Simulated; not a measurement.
Relaxing TlAgTe

All numbers below come from an electronic-structure code, DFT PBE, scalar-relativistic, plane waves, PAW. Cutoff 420 eV, Γ-centred k mesh, Gaussian smearing, no spin polarisation in the final step.

The start is a database structure of TlAgTe, space group Pnma (No. 62).

```
Tl Ag Te
1.0
     8.75400    0.00000    0.00000
     0.00000    4.85400    0.00000
     0.00000    0.00000    7.75000
Tl Ag Te
4 4 4
Direct
  0.48990 0.25000 0.32540
  0.01010 0.75000 0.82540
  0.98990 0.25000 0.17460
  0.51010 0.75000 0.67460
  0.16130 0.25000 0.57940
  0.33870 0.75000 0.07940
  0.66130 0.25000 0.92060
  0.83870 0.75000 0.42060
  0.31410 0.25000 0.89330
  0.18590 0.75000 0.39330
  0.81410 0.25000 0.60670
  0.68590 0.75000 0.10670
```

Steps on the 4×8×6 mesh (12 atoms). 5 of 7 steps are shown, and the free energy counts from the last. Trial steps that were taken back and renewals of the plane-wave basis can be among the rows.

| step | ΔF (meV/atom) | V (Å³/atom) | P (GPa) | largest force component (eV/Å) |
| --- | --- | --- | --- | --- |
| 1 | 13.5 | 27.44 | 2.42 | 0.077 |
| 2 | 1.6 | 29.22 | -0.26 | 0.055 |
| 3 | 1.0 | 29.10 | -0.08 | 0.027 |
| 4 | 0.5 | 29.12 | -0.04 | 0.025 |
| 7 | 0.0 | 29.05 | 0.00 | 0.004 |

A final relaxation ran on a 4×8×6 mesh. The relaxed crystal, Pnma (No. 62):

```
Tl Ag Te
1.0
     8.76383    0.00000    0.00000
     0.00000    4.93725    0.00000
     0.00000    0.00000    8.05634
Tl Ag Te
4 4 4
Direct
  0.48778 0.25000 0.31751
  0.01222 0.75000 0.81751
  0.98778 0.25000 0.18249
  0.51222 0.75000 0.68249
  0.16903 0.25000 0.58796
  0.33097 0.75000 0.08796
  0.66903 0.25000 0.91204
  0.83097 0.75000 0.41204
  0.31298 0.25000 0.90358
  0.18702 0.75000 0.40358
  0.81298 0.25000 0.59642
  0.68702 0.75000 0.09642
```

```yaml
Volume_per_atom: 29.05 Å³
Density: 8.38 g/cm³
Energy_over_the_elements: -0.215 eV/atom
Gap_on_the_4×8×6_mesh: 0.63 eV
```

The zero of energy is the elements' standard structures at the same level; no fitted shifts are applied.

The final run used a 4×8×6 mesh on its 12-atom cell and 0.02 eV smearing. Spin–orbit coupling is left out.

A structure relaxed within its symmetry needn't be a true minimum.

Cost: 2 runs of about 12 core-minutes in all, on Oxide Virtual Turin-like Processor (Zen 5) (shared hosts).